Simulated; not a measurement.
**How much do the gradients of Al12W depend on the method?**

Cell: a Materials Project structure (computed, not necessarily an observed phase), atoms as given.

```cif
data_Al12W
_symmetry_space_group_name_H-M 'Im-3'
_symmetry_Int_Tables_number 204
_cell_length_a 7.5309
_cell_length_b 7.5309
_cell_length_c 7.5309
_cell_angle_alpha 90.000
_cell_angle_beta 90.000
_cell_angle_gamma 90.000
loop_
_atom_site_label
_atom_site_type_symbol
_atom_site_symmetry_multiplicity
_atom_site_Wyckoff_symbol
_atom_site_fract_x
_atom_site_fract_y
_atom_site_fract_z
Al Al 24 g 0.1869 0.3076 0.0000
W W 2 a 0.0000 0.0000 0.0000
```

One atom of each set is listed; the run and its k-mesh use a cell of 13 atoms with edges of 6.52, 6.52, 6.52 Å.

First run. The numbers come from a DFT calculation (PBE, plane waves and PAW, scalar-relativistic, 420 eV cutoff, Γ-centred 6×6×6 k-points, Fermi–Dirac smearing 0.05 eV).

| site | V_zz (10²¹ V/m²) | η |
| --- | --- | --- |
| Al | -2.17 | 0.49 |

Second run. The same atoms and settings, except that the functional is r2SCAN and the cutoff is 500 eV.

(1) Given the first result, estimate the second.

Answers

(1) 

```tsv
site	V_zz	η	change of V_zz
Al	-2.12	0.46	+0.05
```

The largest change of V_zz is on Al, from -2.17 to -2.12. In per cent, |V_zz| changes by -2 on Al (all sites that start above 2). Sites without a gradient aren't listed.

With no gap above 0.1 eV, as in a metal, the gradients converge slowly in k; expect changes of a tenth or more on a denser mesh. Without spin–orbit coupling the gradients at and beside W can be off by some per cent, at some sites by more.
For the second run: With these PAW files V_zz is typically within 2 to 3 % of all-electron values, but misses above 10 % occur on Al.

Timing: of two timed runs behind this (inputs of 13 atoms), the shorter took 13 s of wall time and the longer 26 s, on one thread of Arm Neoverse V1. Launch command: `dft run input.yaml --threads 1 --pin off --max-ram 2560MiB --backend cpu --events-out ev --progress --plain --runs-dir out`. The hosts were shared, and the program was a development build.
